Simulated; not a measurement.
## SiO2 with phosphorus replacing Si: field gradients at two levels of theory

Cell: a supercell of SiO2 (quartz type, P3_121) built from an entry of the Crystallography Open Database (COD), with the ions relaxed around the defect (PBE).

```cif
data_Si17PO36
_symmetry_space_group_name_H-M 'C2'
_symmetry_Int_Tables_number 5
_cell_length_a 8.5144
_cell_length_b 14.7474
_cell_length_c 10.8182
_cell_angle_alpha 90.000
_cell_angle_beta 90.000
_cell_angle_gamma 90.000
loop_
_atom_site_label
_atom_site_type_symbol
_atom_site_symmetry_multiplicity
_atom_site_Wyckoff_symbol
_atom_site_fract_x
_atom_site_fract_y
_atom_site_fract_z
P P 2 b 0.5000 0.3248 0.5000
Si2 Si 2 a 0.5000 0.3213 0.0000
Si3 Si 2 b 0.5000 0.9889 0.5000
Si4 Si 2 a 0.5000 0.9868 0.0000
Si5 Si 2 b 0.5000 0.6545 0.5000
Si6 Si 2 a 0.5000 0.6568 0.0000
Si7 Si 4 c 0.7330 0.0886 0.3313
Si8 Si 4 c 0.7323 0.0883 0.8329
Si9 Si 4 c 0.7353 0.7565 0.3316
Si10 Si 4 c 0.7343 0.7547 0.8342
Si11 Si 4 c 0.2359 0.9231 0.3333
Si12 Si 4 c 0.2315 0.9225 0.8354
O19 O 4 c 0.7942 0.0234 0.2203
O20 O 4 c 0.7987 0.0226 0.7221
O21 O 4 c 0.3022 0.1876 0.2283
O22 O 4 c 0.2967 0.1899 0.7225
O23 O 4 c 0.2893 0.8554 0.2246
O24 O 4 c 0.2902 0.8570 0.7222
O25 O 4 c 0.6378 0.9238 0.5551
O26 O 4 c 0.6374 0.9222 0.0557
O27 O 4 c 0.1340 0.0904 0.5603
O28 O 4 c 0.1378 0.0933 0.0576
O29 O 4 c 0.6276 0.2630 0.5554
O30 O 4 c 0.6380 0.2568 0.0545
O31 O 4 c 0.5687 0.0524 0.3899
O32 O 4 c 0.5686 0.0501 0.8888
O33 O 4 c 0.5767 0.7205 0.3953
O34 O 4 c 0.5672 0.7202 0.8884
O35 O 4 c 0.5670 0.3859 0.3966
O36 O 4 c 0.5655 0.3854 0.8887
```

One atom of each set is listed; the run and its k-mesh use a cell of 54 atoms with edges of 8.51, 8.51, 10.82 Å.

First run. Computed with an electronic-structure code: DFT, PBE, plane waves and PAW, scalar-relativistic, 420 eV cutoff, Γ-centred 3×3×2 k-points, Fermi–Dirac smearing 0.01 eV, cell charge +1.

```
site  V_zz (10²¹ V/m²)     η
   P              1.06  0.71
 Si2              0.54  0.77
 Si3             -0.67  0.87
 Si6              0.89  0.34
 Si9              3.59  0.33
 O22              9.09  0.30
 O24              9.31  0.22
 O25              9.30  0.29
 O27              9.38  0.25
 O29             12.82  0.19
 O31              9.40  0.22
 O34              9.22  0.28
 O35             12.78  0.22
 O36              9.14  0.29
```

Second run. The same atoms and settings, except that the functional is r2SCAN and the cutoff is 500 eV.

Problem. Given the first result, estimate the second.

Solution. 

```json
{"site": "P", "V_zz": "1.05", "η": "0.72", "change of V_zz": "-0.01"}
{"site": "Si2", "V_zz": "0.52", "η": "0.80", "change of V_zz": "-0.02"}
{"site": "Si3", "V_zz": "-0.65", "η": "0.84", "change of V_zz": "+0.02"}
{"site": "Si6", "V_zz": "0.87", "η": "0.37", "change of V_zz": "-0.02"}
{"site": "Si9", "V_zz": "3.62", "η": "0.32", "change of V_zz": "+0.03"}
{"site": "O22", "V_zz": "8.94", "η": "0.30", "change of V_zz": "-0.15"}
{"site": "O24", "V_zz": "9.17", "η": "0.22", "change of V_zz": "-0.14"}
{"site": "O25", "V_zz": "9.16", "η": "0.29", "change of V_zz": "-0.14"}
{"site": "O27", "V_zz": "9.23", "η": "0.26", "change of V_zz": "-0.15"}
{"site": "O29", "V_zz": "12.92", "η": "0.18", "change of V_zz": "+0.10"}
{"site": "O31", "V_zz": "9.26", "η": "0.22", "change of V_zz": "-0.14"}
{"site": "O34", "V_zz": "9.08", "η": "0.28", "change of V_zz": "-0.14"}
{"site": "O35", "V_zz": "12.89", "η": "0.22", "change of V_zz": "+0.11"}
{"site": "O36", "V_zz": "9.00", "η": "0.29", "change of V_zz": "-0.14"}
```

The largest change of V_zz is on O22, from 9.09 to 8.94. In per cent, |V_zz| changes by -1 on P, -4 to +1 on Si, -2 to +1 on O (all sites that start above 0.5). The table leaves out 16 of the 30 sites, with |V_zz| up to 9.71; their tensors move by 0.14 at most along any direction. The statements above cover all sites.

The defect repeats with the cell of 54 atoms, so it feels its images: sites between two images don't show the values beside a lone defect, and zeros or small values of η there can come from the images' arrangement. O and Si carry a gradient in the pure host already, so the values there aren't the defect's effect alone. The relaxation keeps the site symmetry 2 of the start, so the impurity can move only along its axis; a start off the site could end lower. A uniform background compensates the cell's charge.

Run times: of two timed runs behind this (inputs of 54 atoms), the shorter took 37 s of wall time and the longer 2.9 min, on 4 threads of AMD EPYC 9R45 (Zen 5) or Intel Xeon Platinum 8488C (Sapphire Rapids). Launch command: `dft run input.yaml --threads 4 --pin off --max-ram 8192MiB --backend cpu --events-out ev --progress --plain --runs-dir out`. The machines were shared, and the program was a development build.
